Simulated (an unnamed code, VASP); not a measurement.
WC (Qusongite): VASP beside the unnamed code

The input INCAR:

```
PREC = Accurate ; ENCUT = 600
EDIFF = 1E-7 ; ISMEAR = -1
SIGMA = 0.05 ; LREAL = False
LASPH = True ; NELM = 100
ALGO = Fast ; ISIF = 3
LWAVE = False ; LCHARG = False
GGA = B5 ; ALDAX = 1.0
AGGAX = 1.0 ; AGGAC = 1.0
ALDAC = 0.0 ; IVDW = 13
VDW_S6 = 1.0 ; VDW_S8 = 2.34076671
VDW_A1 = 0.44488865 ; VDW_A2 = 4.0933009
IBRION = 2 ; NSW = 40
EDIFFG = -0.005
```

The input KPOINTS:

```
Automatic mesh
0
Gamma
  10 10 9
```

The input POSCAR:

```
WC
1.0
    2.9065000000      0.0000000000      0.0000000000
   -1.4532500000      2.5171028361      0.0000000000
    0.0000000000      0.0000000000      2.8366000000
W C
1 1
Direct
    0.0000000000      0.0000000000      0.0000000000
    0.6666666667      0.3333333333      0.5000000000
```

input.yaml

```yaml
crystal:
  lattice:
    - [2.9065, 0.0, 0.0]
    - [-1.45325, 2.5171028361, 0.0]
    - [0.0, 0.0, 2.8366]
  atoms:
    - { symbol: W, position: [0.0, 0.0, 0.0] }
    - { symbol: C, position: [0.6666666667, 0.3333333333, 0.5] }
hamiltonian:
  xc: blyp
  pseudopotentials: { kind: paw }
  dispersion: d4
kpoints:
  mp_grid: { grid: [10, 10, 9] }
scf:
  occupations: { method: fermi_dirac, width: 0.05 }
output:
  forces: true
  stress: true
relax:
  f_tol: 0.01
  max_steps: 40
  cell: { stress_tol: 0.05 }
```

Alike in both runs: task relaxation of cell and atoms; functional BLYP; dispersion D4; k mesh 10 × 10 × 9; occupations fermi-dirac, width 0.05 eV; no spin polarisation.

|  | VASP | unnamed code |
| --- | --- | --- |
| version | VASP 6.6.1 | unnamed code |
| potentials or method | VASP PAW PBE potentials, release 64 (W_sv, C) | unnamed-code PAW |
| plane-wave cutoff (eV) | 600 | 420 |
| valence electrons in the cell | 18 | 18 |

```tsv
	VASP	unnamed code	unnamed code less VASP
relaxed volume (Å³/atom)	10.56	10.49	-0.068
relaxed cell length with the largest relative difference (Å)	2.849	2.843	-0.0063
energy change over the relaxation (meV/atom)	-4	-2	+2.3
```

Caveats: the PAW data sets were made with another functional, which shifts forces and pressure a little (VASP); pairwise dispersion overbinds metals, which lowers pressure and volume (VASP); the plane-wave basis is chosen anew once the cell has moved, so the energies of steps on either side of that aren't comparable (unnamed code); the pressure holds a Pulay correction of +0.3 GPa for the finite cutoff (unnamed code); the PAW data sets come from PBE, with cores solved anew for the run's functional, which leaves a small shift of forces and pressure (unnamed code). Zero-point motion and thermal expansion aren't in these numbers. The runs have no spin-orbit coupling, so splittings on W are missing.

Time and hardware:

|  | VASP | unnamed code |
| --- | --- | --- |
| wall time | not given | 9.8 s |
| run on | 1 core | 2 threads |
| processor | AMD EPYC 9R45 (Zen 5) | Intel Xeon at 2.7 GHz |
| launch command | `mpirun -np 1 vasp_std > vasp.out` | `dft run input.yaml --threads 2 --pin off --max-ram 5632MiB --backend cpu --events-out ev --progress --plain --runs-dir out` |

Each time is that of a single run on a shared host, so it is rough. The unnamed code's time covers its whole relaxation, of 5 steps. The unnamed code was a development build. These times show the scale of the cost.
